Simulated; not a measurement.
## SrTl under changes of volume

One of the cells (32.774 Å³/atom); the others are scaled copies at fixed shape and fractional positions:

```xyz
2
Lattice="4.0320 0.0000 0.0000 0.0000 4.0320 0.0000 0.0000 0.0000 4.0320" Properties=species:S:1:pos:R:3 pbc="T T T"
Tl    2.0160    2.0160    2.0160
Sr    0.0000    0.0000    0.0000
```

* Program: an electronic-structure code
* Functional: PBE
* Potentials or basis: built-in PAW
* Cutoff: 420 eV (not typed: the program's choice for these potentials)
* k mesh: 7 × 7 × 7
* Occupations: fermi-dirac, width 0.05 eV
* Spin: no spin polarisation

```csv
volume (Å³/atom),energy over the lowest point (meV/atom),pressure (GPa)
30.808,?,?
31.463,24.14,2.9
32.119,13.98,2.2
32.774,6.83,1.5
33.430,2.33,0.9
34.085,0.14,0.3
34.741,0.00,-0.2
```

Task: What does the run at 30.808 Å³/atom give?

Result: Energy over the lowest point 37.68 meV/atom; pressure 3.8 GPa.

Worked out: A Birch-Murnaghan fit of order 3 (a polynomial in V^(-2/3)) to the other rows has its minimum at 34.46 Å³/atom with B0 = V·E''(V) = 24 GPa and B' = 5.8. It gives 37.70 meV/atom at 30.808 Å³/atom, against the run's 37.68, and -dE/dV = 3.8 GPa, against 3.8.

Energies are extrapolated to zero smearing.

Run times: 7 timed runs behind this (PBE single point; inputs of 2 atoms) took 0.35 to 0.46 s of wall time each (median 0.42 s), on 2 threads of AMD EPYC 9R45 (Zen 5). Launch command: `dft run input.yaml --threads 2 --pin off --max-ram 5120MiB --backend cpu --events-out ev --progress --plain --runs-dir out`. The hosts were shared, so the times are rough. The program was a development build.
